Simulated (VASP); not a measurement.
Wanted: the native input for a VASP 6.6.1 run.

| Property | Result |
| --- | --- |
| Task | single point |
| Functional | PBE |
| Potentials or basis | VASP PAW PBE potentials, release 64 (Ta_pv, P) |
| Cutoff | 520 eV |
| k mesh | 11 × 11 × 11 |
| Occupations | gaussian, width 0.024 eV |
| Spin | no spin polarisation |
| Further INCAR settings | ALGO = Fast; EDIFF = 1e-06; NBANDS = 24 |

The structure of TaP lies in POSCAR:

```
TaP
1.0
   -1.6624996000      1.6624996000      5.7006965200
    1.6624996000     -1.6624996000      5.7006965200
    1.6624996000      1.6624996000     -5.7006965200
Ta P
2 2
Direct
    0.7495844200      0.7495844200      0.0000000000
    0.4995844200      0.9995844200      0.5000000000
    0.1664175700      0.1664175700      0.0000000000
    0.9164175700      0.4164175700      0.5000000000
```

The cell is a database's computed one.

These files were run (other wordings do the same):

INCAR

```
SYSTEM = TaP
PREC = Accurate ; ENCUT = 520
EDIFF = 1E-6 ; ISMEAR = 0
SIGMA = 0.024 ; LREAL = .False.
LASPH = .True. ; NELM = 80
ALGO = Fast ; ISIF = 2
LWAVE = .False. ; LCHARG = .False.
GGA = PE ; NBANDS = 24
```

KPOINTS

```
regular mesh
0
Gamma
  11 11 11
  0 0 0
```

Potentials or basis: VASP PAW PBE potentials, release 64 (Ta_pv, P).

Launch:

```bash
$ cat potpaw_PBE.64/Ta_pv/POTCAR potpaw_PBE.64/P/POTCAR > POTCAR
$ mpirun -np 1 vasp_std > vasp.out
```

Results of the run:

```
Pressure               : 1.8 GPa
Largest force          : 0.013 eV/Å
Band gap on the k mesh : none (metal or under the smearing width)
```

Wall time 6.1 min on 1 thread of Intel(R) Xeon(R) 6975P-C (Granite Rapids), on a shared host, peak memory 0.43 GiB.
